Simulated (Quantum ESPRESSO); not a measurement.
## TiAu: changing spin-orbit coupling

Symmetry: P-6m2, No. 187, hexagonal system. Conventional cell: a = 2.986 Å, b = 2.986 Å, c = 4.554 Å, α = 90.00°, β = 90.00°, γ = 120.00°. Around Au (site symmetry -6m2) lie 6 Ti at 2.86 Å and 6 Au at 2.99 Å. Ti (site symmetry -6m2) is surrounded by 6 Au at 2.86 Å and 6 Ti at 2.99 Å.

Measurements of this composition are mostly on another form, of space group No. 51.

Kept alike: task band structure; functional PBEsol; k mesh 10 × 10 × 6; occupations fermi-dirac, width 0.05 eV. Program: Quantum ESPRESSO, potentials by row: PseudoDojo 0.4.1 SR PBEsol standard (off); PseudoDojo 0.4 FR PBEsol standard (on), cutoff 1143 eV. The mesh is that of the run's cell of 2 atoms.

| spin-orbit coupling | pressure (GPa) |
| --- | --- |
| off | -7.35 |
| on | -7.96 |

Pressure is positive in compression; the values hold the error of the finite cutoff, so their zero can differ a little from the energy's minimum. For a metal such a mesh leaves the last digits unconverged.

Task: What does spin-orbit coupling change here?

Result: The pressure runs from -7.96 (on) to -7.35 GPa (off).

Wall-clock times with 2 atoms in the input: PBEsol band structure, 29 s; PBEsol band structure with spin-orbit coupling, 2.3 min. They ran on 2 MPI ranks of Intel Xeon 6975P-C (Granite Rapids). Each time covers all that its run computed. The hosts were shared with other jobs, which can slow a run. The version of Quantum ESPRESSO was 7.5.
